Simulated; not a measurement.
# CaF2: a sublattice moved along a line

Computed with an electronic-structure code, DFT LDA, scalar-relativistic, plane waves, PAW. Settings: plane waves to 420 eV, k-mesh 8×6×4 (Γ-centred), Gaussian smearing 0.05 eV. No spin polarisation. Energies are free energies at this smearing, counted from the undisturbed cell; pressure is positive in compression.

Zero of the scan (relaxed at this level; this form isn't the usual structure):

```
Ca F
1.0
     3.39099    0.00000    0.00000
     0.00000    4.04540    0.00000
     0.00000    0.00000    5.77515
Ca F
2 4
Direct
  0.00000 0.14416 0.70220
  0.00000 0.85584 0.20220
  0.50000 0.09140 0.97979
  0.00000 0.63299 0.85101
  0.00000 0.36701 0.35101
  0.50000 0.90860 0.47979
```

Every F atom is moved by x along the Cartesian unit vector (0.000, 0.000, 1.000); the cell and all other atoms stay fixed.

```csv
x (Å),ΔE (meV/cell),force along x on the moved atoms (eV/Å),pressure (GPa),gap on the mesh (eV)
-0.2000,230.7,?,2.5,?
-0.1500,132.0,1.71,1.5,6.40
-0.1000,59.8,1.17,0.7,6.33
-0.0500,15.3,0.60,0.2,6.28
0.0000,0.0,0.00,0.0,6.26
0.0500,16.2,-0.66,0.1,6.26
0.1000,?,-1.39,0.5,?
0.1500,156.7,-2.21,1.2,6.32
0.1750,217.6,-2.67,1.7,6.35
0.2000,290.3,?,?,6.39
```

Task: Give the withheld values.

Result: force along x on the moved atoms (eV/Å) at x (Å) = -0.2000: 2.24; gap on the mesh (eV) at x (Å) = -0.2000: 6.48; ΔE (meV/cell) at x (Å) = 0.1000: 67.0; gap on the mesh (eV) at x (Å) = 0.1000: 6.28; force along x on the moved atoms (eV/Å) at x (Å) = 0.2000: -3.16; pressure (GPa) at x (Å) = 0.2000: 2.3.

Cost: 10 runs of about 3.4 core-minutes in all, on Intel Xeon Processor @ 2.50GHz (Skylake/Cascade Lake) (shared hosts).